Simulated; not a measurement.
The geometry is COD entry 1011332, unchecked; take it as a test cell. It is an old determination, and later ones may differ. The listed cell was then made from it by scaling, straining or moving an atom.

CdCl2: DFT, PBEsol, all-electron LAPW, scalar-relativistic. What sets it apart from a plain run of this crystal: zz strain of -1 %.

Command: `dft run input.yaml --threads 1 --pin off --max-ram 4096MiB --backend cpu --events-out ev --progress --plain --runs-dir out` The run took 37 s on 1 thread of Arm Neoverse V1 (shared host), peak memory 0.46 GiB.

```yaml
crystal:
  lattice:
    - [1.9267278752, 1.1123968574, 5.7610189542]
    - [-1.9267278752, 1.1123968574, 5.7610189542]
    - [0.0, -2.2247937148, 5.7610189542]
  atoms:
    - { symbol: Cd, position: [0.0, 0.0, 0.0] }
    - { symbol: Cl, position: [0.75, 0.75, 0.75] }
    - { symbol: Cl, position: [0.25, 0.25, 0.25] }
kpoints:
  mp_grid: { grid: [8, 8, 8] }
  band_path:
    path:
      - [0.0, 0.0, 0.0]
      - [0.5, 0.5, 0.5]
      - [0.808477425, 0.191522575, 0.5]
      - [0.5, -0.191522575, 0.191522575]
      - [0.5, 0.0, 0.0]
      - [0.0, 0.0, 0.0]
      - [0.3457612875, -0.3457612875, 0.0]
      - [0.6542387125, 0.0, 0.3457612875]
      - [0.5, 0.0, 0.5]
    npoints: 5
scf:
  occupations: { method: fermi_dirac, width: 0.02 }
hamiltonian:
  xc: pbesol
  pseudopotentials: { kind: all_electron, lapw: { basis_error: 0.001 } }
output:
  forces: true
  stress: true
  eigenvalues: true
```

Output:

```
LAPW: plane waves up to 7.793 Å⁻¹, error target 1.0e-3 eV per atom; small_component_spin mean_spin; Cl in spheres of 1.182 Å, 15 of its electrons in bands, Dirac shells []; Cd in spheres of 1.468 Å, 20 of its electrons in bands, Dirac shells []
Engine: dft
Pseudopotentials: kind: all_electron
Pseudopotential: Cd, LAPW, valence charge 20, Koelling and Harmon's equation, gaussian nucleus
Pseudopotential: Cl, LAPW, valence charge 15, Koelling and Harmon's equation, gaussian nucleus
Functional definition: PBEsol
  exchange = pbesol_x
  correlation = pbesol_c
Crystal: 3 atoms, lattice volume = 74.085 Å³
Basis set: ecut = 231.4103818259184 eV, 585 PW (Γ), FFT grids on a1−a3, a2−a3, a3, exchange–correlation at level 2
Bands: 30, of which v1, the nominal top of the filled ones, is band 25 counted from 1 (24 counted from 0)
Symmetry: 12 space group operations
Space group: R-3m (ITA 166), of the structure as read, at distance tolerance 4.2e-5 Å
k-points: 65 of 512
Non-local potential: Cd, projectors of the file, none
Non-local potential: Cl, projectors of the file, none
Initial density: superposition of atomic densities (chi_scale 0.1, normalization cell, long waves kept (reshape's long-wave potential 0.27 eV rms))
Initial wavefunctions: plane waves of lowest kinetic energy (no species holds an atomic orbital)
Functional: x = pbesol(κ = 0.804, μ = 0.12345679012345678), c = pbesol(β = 0.046)
iter 1 solved again at ethr=2.87e-3 eV; its pass at ethr=1.00e-1 eV (dr2=1.43e0 eV) is discarded
SCF iter   1: F=—  HF=-177247.620981 eV  |F-HF|=—  |Δ(HF+E_count)|=         —  Δρ=2.88e-2  dr2=1.43e0  ethr=2.87e-3  ⟨swp⟩=2.0  Hψ=13073  notcnv=0
preconditioner: auto → Resta (q_TF=auto, 2.555 Å⁻¹)  ε∞=3.9  [insulator: Δε(μ)=3.837 eV  Ē_g=12.870 eV  σ=0.020 eV  W_gap=1.00  n_scr=22 (ndim 8)  ℏωp=22.0 eV  f_vac=0.185  D(μ)=0.00/eV (n_scr^D=0)  ε∞_Penn≈3.9]
SCF iter   2: F=—  HF=-177247.079125 eV  |F-HF|=—  |Δ(HF+E_count)|=   5.42e-1  Δρ=1.22e-2  dr2=2.29e-1  ethr=2.87e-3  ⟨swp⟩=3.0  Hψ=6166  notcnv=0
SCF iter   3: F=—  HF=-177247.032819 eV  |F-HF|=—  |Δ(HF+E_count)|=   4.63e-2  Δρ=6.70e-3  dr2=6.97e-2  ethr=4.59e-4  ⟨swp⟩=2.1  Hψ=5986  notcnv=0  defer=1
iter 4 solved again at ethr=5.10e-6 eV; its pass at ethr=1.39e-4 eV (dr2=2.55e-3 eV) is discarded
SCF iter   4: F=—  HF=-177247.022663 eV  |F-HF|=—  |Δ(HF+E_count)|=         —  Δρ=1.58e-3  dr2=2.55e-3  ethr=5.10e-6  ⟨swp⟩=2.0  Hψ=10172  notcnv=0
the basis was enlarged: its passes take 3.2 MiB over the memory plan, 1 of 1 planned eigensolver slots
SCF iter   5: F=—  HF=-177247.020726 eV  |F-HF|=—  |Δ(HF+E_count)|=   1.94e-3  Δρ=5.49e-4  dr2=2.57e-4  ethr=5.10e-6  ⟨swp⟩=2.0  Hψ=5717  notcnv=0
SCF iter   6: F=—  HF=-177247.020966 eV  |F-HF|=—  |Δ(HF+E_count)|=   2.40e-4  Δρ=1.30e-4  dr2=2.20e-5  ethr=5.13e-7  ⟨swp⟩=2.8  Hψ=5953  notcnv=0
SCF iter   7: F=—  HF=-177247.020977 eV  |F-HF|=—  |Δ(HF+E_count)|=   1.07e-5  Δρ=3.93e-5  dr2=2.55e-6  ethr=4.40e-8  ⟨swp⟩=2.9  Hψ=5746  notcnv=0
SCF iter   8: F=—  HF=-177247.020979 eV  |F-HF|=—  |Δ(HF+E_count)|=   2.14e-6  Δρ=1.08e-5  dr2=1.46e-7  ethr=5.10e-9  ⟨swp⟩=3.0  Hψ=6035  notcnv=0
SCF iter   9: F=-177247.020979 eV  HF=-177247.020979 eV  |F-HF|=3.12e-8  |Δ(HF+E_count)|=   2.48e-7  Δρ=3.15e-6  dr2=1.58e-8  ethr=2.91e-10  ⟨swp⟩=3.0  Hψ=6012  notcnv=0
SCF 1 converged in 9 iterations: F = -177247.020979 eV  dr2 = 1.58e-8
NSCF: frozen V_eff on 41 k-points
SCF converged after 9 iterations
Free energy (F): -177247.020979 eV
Harris-Foulkes:  -177247.020979 eV  (|F-HF|=3.12e-8)
Internal energy: -177247.020979 eV  (E = F + TS)
E sigma→0 (E₀):  -177247.020979 eV
Fermi energy:    6.344941 eV
--- Per-component energies (eV) ---
  E_band       = -3638.928274
  E_kinetic    = 184594.415853
  E_xc         = -5634.512203
  E_electrostatic = -356206.924628  (all electrons and nuclei)
  E_smearing   = -0.000000  (= −TS)
  E_closure    = 0.000000  (closes the sum)
  E_atoms      = -177238.636511  (free atoms, spherical and without spin; not in F)
  Σ components = -177247.020979   (vs F -177247.020979, Δ=0.00e0)
  Basis errors (estimates in eV, not in F): energy 4.8e-4 per atom: plane waves 4.5e-4 (2.6e-4 summed), levels above the bands 3.8e-183, relativity 4.1e-8, radial functions 2.9e-5, core shells 1.0e-7; eigenvalues (radial functions only) 3.8e-6; not estimated: angular momenta, meshes, grids; target (lapw.basis_error) 1.0e-3; muffin-tin radii Cl 1.182 Å, Cd 1.468 Å
--- Forces (eV/Å), atoms counted from 1 ---
  atom   1  Cd     0.00000000     0.00000000     0.00000000
  atom   2  Cl     0.00000000     0.00000000    -0.25396074
  atom   3  Cl     0.00000000    -0.00000000     0.25396074
  max |Σ_I F_I| component: 2.31e-18 eV/Å
--- Stress (GPa, compression-positive) ---
       -1.189688       0.000000       0.000000
        0.000000      -1.189688       0.000000
        0.000000       0.000000      -0.628108
  P = ⅓ Tr σ = -1.0025 GPa (-10.025 kbar)
--- Band table (eV; the first three rows and the last of 65) ---
  k-point 0: bands = ["-239.1750", "-239.1750", "-178.3945", "-178.3945", "-178.3945", "-178.3945", "-178.3705", "-178.3705", "-95.4012", "-56.5195", "-56.5147", "-56.5147", "-9.1146", "-8.3448", "-1.8886", "-1.8886", "-1.7308", "-1.4620", "-1.4620", "1.5635", "4.0029", "4.0029", "4.4211", "4.4211", "4.4783", "7.9537", "10.6105", "13.5008", "13.5008", "15.7434"]
  k-point 1: bands = ["-239.1750", "-239.1750", "-178.3945", "-178.3945", "-178.3945", "-178.3945", "-178.3705", "-178.3705", "-95.4012", "-56.5195", "-56.5149", "-56.5147", "-9.0436", "-8.3527", "-1.8589", "-1.8383", "-1.6849", "-1.4770", "-1.4640", "1.5989", "3.5324", "3.8932", "4.0221", "4.3864", "4.5196", "8.4916", "11.1182", "12.8441", "13.7466", "15.5899"]
  k-point 2: bands = ["-239.1750", "-239.1750", "-178.3945", "-178.3945", "-178.3945", "-178.3945", "-178.3705", "-178.3705", "-95.4012", "-56.5194", "-56.5153", "-56.5148", "-8.8614", "-8.3740", "-1.8050", "-1.7445", "-1.5532", "-1.5079", "-1.4442", "1.6438", "2.7973", "3.3196", "3.6090", "4.3313", "4.3959", "9.3309", "11.7626", "12.7475", "14.2396", "14.8468"]
  k-point 64: bands = ["-239.1750", "-239.1750", "-178.3945", "-178.3945", "-178.3945", "-178.3945", "-178.3705", "-178.3705", "-95.4012", "-56.5195", "-56.5147", "-56.5147", "-8.9176", "-8.5854", "-1.8842", "-1.8842", "-1.6632", "-1.4615", "-1.4615", "2.1679", "3.2587", "3.8524", "3.8524", "4.5594", "4.5594", "9.1433", "10.7015", "13.8419", "13.8419", "15.5192"]
```
